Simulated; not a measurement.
**One run on HfCo (Pm-3m): anisotropy by the force theorem**

Theory: DFT, PBE, all-electron PAW with datasets made for the crystal, scalar-relativistic.

Command: `dft run input.yaml --threads 2 --pin off --max-ram 4096MiB --backend cpu --events-out ev --progress --plain --runs-dir out`

```yaml
crystal:
  lattice:
    - [3.164, 0.0, 0.0]
    - [0.0, 3.164, 0.0]
    - [0.0, 0.0, 3.164]
  atoms:
    - { symbol: Hf, position: [0.5, 0.5, 0.5] }
    - { symbol: Co, position: [0.0, 0.0, 0.0], spin: 1.1 }
magnetization:
  spin_polarized: true
kpoints:
  mp_grid: { grid: [8, 8, 8] }
scf:
  occupations: { method: fermi_dirac, width: 0.05 }
  lower_state_search: "off"
hamiltonian:
  xc: pbe
  pseudopotentials: { kind: all_electron, datasets: crystal }
output:
  eigenvalues: false
  eigenstates:
    nscf_kmesh: { grid: [12, 12, 12] }
    top_band: c26
    magnetocrystalline_anisotropy:
      directions:
        - [0.0, 0.0, 1.0]
        - [0.57735027, 0.57735027, 0.57735027]
        - [0.70710678, 0.70710678, 0.0]
```

Log:

```
settings of this run that can trade accuracy for cost: output.eigenvalues: false. Do not mix this run's numbers with those of runs without the same settings; the input reference describes each key
hamiltonian.pseudopotentials.datasets: crystal makes datasets for this crystal and solves the spheres of its atoms anew in each pass: cutoff 450.0 eV, the density's 1800.0 eV; for an error of 0.50 meV an atom under PBE, 1.0 meV for the cell; an energy difference from a run of another recipe may be off by several times the error for the cell, under r2SCAN by more, where some 0.1 meV an atom stays a …
band count auto-derived: 28 (N_el = 43.0; filled up to band 22; 27 by the electrons, moments and atoms)
Engine: dft
Pseudopotentials: kind: all_electron
Pseudopotential: Hf, paw, valence charge 26, recommended cutoff 450 eV (normal), crystal/all_electron/pbe/scalar/gaussian/Hf, Koelling and Harmon's equation, gaussian nucleus
Pseudopotential: Co, paw, valence charge 17, recommended cutoff 450 eV (normal), crystal/all_electron/pbe/scalar/gaussian/Co, Koelling and Harmon's equation, gaussian nucleus
Functional definition: PBE
  parameter kappa = 0.804
  parameter beta = 0.06672455060314922
  exchange = pbe_x(kappa = kappa, mu = beta*pi^2/3)
  correlation = pbe_c(beta = beta)
Crystal: 2 atoms, lattice volume = 31.674 Å³
Basis set: ecut = 450 eV, 691 PW (Γ), exchange–correlation on 48×48×48 points (8 copies of the dense FFT grid, shifted against one another)
Bands: 28, of which v1, the nominal top of the filled ones, is band 22 counted from 1 (21 counted from 0)
Symmetry: 48 space group operations
Space group: Pm-3m (ITA 221), of the structure as read, at distance tolerance 3.2e-5 Å
Magnetic group: BNS 221.92 (UNI 1594), of the structure as read, at distance tolerance 3.2e-5 Å
k-points: 35 of 512
Non-local potential: Hf, projectors of the file, l = 0: 2, l = 1: 2, l = 2: 1, l = 3: 2
Non-local potential: Co, projectors of the file, l = 0: 3, l = 1: 3, l = 2: 2
PAW form: soft (Blöchl's): semilocal exchange-correlation on the pseudo side does not see the compensation charge
PAW one-centre angular grid: Hf, 590 points (default); XC on its mesh's 1825 points in the sphere
PAW one-centre angular grid: Co, 590 points (default); XC on its mesh's 1929 points in the sphere
Initial density: superposition of atomic densities (chi_scale 0.1, normalization cell)
Starting moments: Σ|m| = 1.1 μB on 1 of 2 sites
Initial wavefunctions: pseudopotential atomic-orbital guess
Functional: x = pbe(κ = 0.804, μ = 0.2195149727645171), c = pbe(β = 0.06672455060314922)
iter 1 solved again at ethr=4.73e-2 eV; its pass at ethr=1.00e-1 eV (dr2=2.04e1 eV) is discarded
SCF iter   1: F=—  HF=-448170.771380 eV  |F-HF|=—  |Δ(HF+E_count)|=         —  Δρ=1.27e-1 (↑1.19e-1 ↓1.27e-1)  dr2=2.15e1  dr2_m=1.75e-2  M=0.921 μB ∫|m|=1.251 μB  β_m=1.00  ethr=4.73e-2  ⟨swp⟩=2.0  Hψ=9439  notcnv=0
preconditioner: auto → Kerker (q_TF=auto, 2.871 Å⁻¹)  [metal: Δε(μ)=0.030 eV  Ē_g=15.691 eV  σ=0.050 eV  W_gap=0.15  n_scr=18 (ndim 8)  ℏωp=37.9 eV  f_vac=0.000  D(μ)=2.21/eV (n_scr^D=26)]
[...]
SCF iter  17: F=-448168.603868 eV  HF=-448168.603868 eV  |F-HF|=1.87e-8  |Δ(HF+E_count)|=   1.78e-7  Δρ=5.67e-6 (↑3.48e-6 ↓5.67e-6)  dr2=3.13e-9  dr2_m=5.14e-9  M=0.935 μB ∫|m|=1.249 μB  β_m=0.92  ethr=2.19e-9  ⟨swp⟩=2.9  Hψ=3757  notcnv=0
SCF iter  18: F=—  HF=-448168.603868 eV  |F-HF|=—  |Δ(HF+E_count)|=   7.36e-8  Δρ=2.23e-5 (↑1.08e-5 ↓2.23e-5)  dr2=4.17e-7  dr2_m=1.03e-8  M=0.935 μB ∫|m|=1.249 μB  β_m=0.92  ethr=7.28e-12  ⟨swp⟩=4.0  Hψ=5538  notcnv=0
SCF iter  19: F=-448168.603868 eV  HF=-448168.603868 eV  |F-HF|=5.82e-11  |Δ(HF+E_count)|=   4.06e-8  Δρ=5.38e-7 (↑5.38e-7 ↓1.94e-7)  dr2=1.26e-10  dr2_m=2.35e-11  M=0.935 μB ∫|m|=1.249 μB  ethr=7.28e-12  ⟨swp⟩=4.0  Hψ=4655  notcnv=0
SCF 1 converged in 19 iterations: F = -448168.603868 eV  dr2 = 1.26e-10
[...]
Magnetization: 0.9349 μB (21.9675 up, 21.0325 down)
Absolute magnetization: 1.2491 μB (∫|ρ↑−ρ↓|)
Spin contamination: -0.0019 ħ² per cell (⟨S²⟩ above its minimum at these occupations)
Per-site moments (μB) at R_I (Å): [(-0.060403212497421255, 1.13029305574926), (1.0879801670585465, 1.13029305574926)]
Free energy (F): -448168.603868 eV
Harris-Foulkes:  -448168.603868 eV  (|F-HF|=5.82e-11)
Internal energy: -448168.595286 eV  (E = F + TS)
E sigma→0 (E₀):  -448168.599577 eV
Entropy (-TS):   -0.008583 eV (-4.291 meV/atom)
Past the cutoff: waves up to 1.5 times it would add -0.000257 eV an atom, which no energy here includes
By the cutoff:   a pressure is off by up to 0.020 GPa (6 times that energy over an atom's volume, and 0.004 GPa: a bound that held against runs at twice the plane waves)
Past the cutoffs: a stress includes 0.0053 GPa for waves and charges beyond them
In the spheres:  the bands' charges fall short by 4.9e-6 e at most (sound up to 1e-3)
Fermi energy:    21.002165 eV
--- Per-component energies (eV) ---
  E_band       = -143.768786
  E_kinetic    = 335.837324
  E_local      = -4784.590277  (includes V_loc(G=0)·N_el)
  E_nonlocal   = -3208.408171
  E_hartree    = 2572.650612
  E_xc         = -119.221657
  E_vxc        = -155.332475  (∫ρ·V_xc dr)
  E_paw        = -457242.083336  (= ΣΔE_a)
  E_vpaw       = -19597.379153  (= ΣTr[D̂ρ^β])
  E_ewald      = -7843.582158
  E_smearing   = -0.008583  (= −TS)
  E_closure    = 22120.802378  (closes the sum)
  Σ components = -448168.603868   (vs F -448168.603868, Δ=0.00e0)
  The terms above E_closure are by the made datasets' own strengths, without shells solved beside the bands.
--- Band table (eV; the first three rows and the last of 70) ---
  k-point 0 ↑: bands = ["-74.6901", "-40.9209", "-37.9629", "-37.9629", "-37.9629", "-9.4038", "-9.4038", "-9.4038", "9.1331", "9.1331", "9.1331", "9.1469", "9.1469", "9.1469", "9.1589", "12.7945", "16.8125", "16.8125", "19.1095", "19.1095", "19.1095", "21.6533", "21.6533", "26.2036", "26.2036"]
  k-point 1 ↑: bands = ["-74.6901", "-40.9183", "-37.9640", "-37.9628", "-37.9628", "-9.4739", "-9.3986", "-9.3986", "9.1300", "9.1351", "9.1351", "9.1396", "9.1489", "9.1489", "9.1570", "13.1216", "16.9399", "16.9675", "19.0960", "19.0960", "19.1504", "21.5203", "21.6959", "25.1646", "25.1646"]
  k-point 2 ↑: bands = ["-74.6899", "-40.9118", "-37.9665", "-37.9624", "-37.9624", "-9.6395", "-9.3859", "-9.3859", "9.1225", "9.1233", "9.1373", "9.1373", "9.1525", "9.1565", "9.1565", "14.0287", "17.2895", "17.3010", "19.0721", "19.0721", "19.2519", "21.1513", "21.4864", "23.7709", "23.7709"]
  k-point 34 ↓: bands = ["-73.4218", "-40.8873", "-36.7365", "-36.7365", "-36.7365", "-9.7950", "-9.7950", "-9.7950", "9.1175", "9.1175", "9.1175", "9.1229", "9.1560", "9.1560", "9.1560", "18.5143", "18.5143", "18.5143", "19.0666", "19.0666", "19.0666", "21.0654", "21.0654", "25.8388", "27.7110"]
settings of this run that can trade accuracy for cost: output.eigenvalues: false. Do not mix this run's numbers with those of runs without the same settings; the input reference describes each key
```

magnetocrystalline_anisotropy.tsv:

```
# direction_x	direction_y	direction_z	energy_mev	energy_tetrahedra_mev	beyond_first_order_mev	atom_0_mev	atom_1_mev	spread_mev	spread_tetrahedra_mev	orbital_0_along_direction_mub	orbital_1_along_direction_mub
# format = dft-magnetocrystalline-anisotropy/3
# nscf_kmesh_grid = 12 12 12
# nscf_kmesh_shift = 0 0 0
# n_bands = 48
# occupation_method = fermi_dirac
# smearing_width_ev = 0.05
# xc_rung = gga
# a1_ang = 3.164 0 0
# a2_ang = 0 3.164 0
# a3_ang = 0 0 3.164
# atom = 0 Hf 0.5 0.5 0.5
# atom = 1 Co 0 0 0
# kernel_functional = own
# kernel_scale = 1.0268
# goldstone_residual = 0.019926
# bands_end_over_fermi_ev = 38.346
# easy_direction_run = 0
# easy_direction_tetrahedra = 0
0	0	1	0	0	4.336e-05	0	0	0	0	0.0024206	0.069411
0.57735	0.57735	0.57735	0.012845	0.0182	0.0002001	0.023913	-0.0044465	0.099361	0.15385	0.0024571	0.069475
0.70711	0.70711	0	0.0095235	0.014616	0.00016234	0.017662	-0.0032635	0.15292	0.1842	0.0024461	0.06946
```

Site moments (μB): Hf1 -0.06, Co2 1.09. Cell moment 0.93 μB.

The spread over coarser sub-meshes exceeds the differences between directions, so this mesh may not resolve the easy direction.

The magnetic group in the log treats spin as a scalar label, without spin–orbit coupling.

The runs typed with the search for lower states off end where their start leads. The program couldn't verify every level among the many empty bands that the force theorem sums over. The magnetic state is the one that this cell and start allow. It needn't be the compound's measured order, which may need a larger cell or be absent.

It took 63 s on 2 threads of Arm Neoverse V1, on a shared host, peak memory 0.96 GiB.
